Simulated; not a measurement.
# In2Au: the effect of functional

In2Au:

```
Au In
1.0
     0.00000    3.27253    3.27253
     3.27253    0.00000    3.27253
     3.27253    3.27253    0.00000
Au In
1 2
Direct
  0.00000 0.00000 0.00000
  0.75000 0.75000 0.75000
  0.25000 0.25000 0.25000
```

The cell isn't the ideal one: volume scaled by 1.02.

Alike in all runs:

```yaml
Program: an electronic-structure code
Task: single point
Potentials_or_basis: built-in PAW
k_mesh: 7 × 7 × 7
Occupations: fermi-dirac, width 0.05 eV
Spin: no spin polarisation
```

| functional | cutoff | pressure (GPa) |
| --- | --- | --- |
| LDA | 420 eV (not typed: the program's choice for these potentials) | ? |
| PBEsol | 420 eV (not typed: the program's choice for these potentials) | 0.2 |
| r2SCAN | 500 eV (not typed: the program's choice for these potentials) | 1.0 |

**Question.** What does the run with functional LDA give?

**Answer.** Pressure -2.0 GPa.

Caveats: the PAW data sets come from PBE, with cores solved anew for the run's functional, which leaves a small shift of forces and pressure.

Runs at the PBE level aren't shown here.

Timing: 3 timed runs behind this (inputs of 3 atoms) took 0.91 to 2.5 s of wall time each, on 1 to 2 threads of Intel Xeon Platinum 8488C (Sapphire Rapids) or Intel Xeon at 2.3 GHz. The hosts were shared, so the times are rough. The program was a development build.
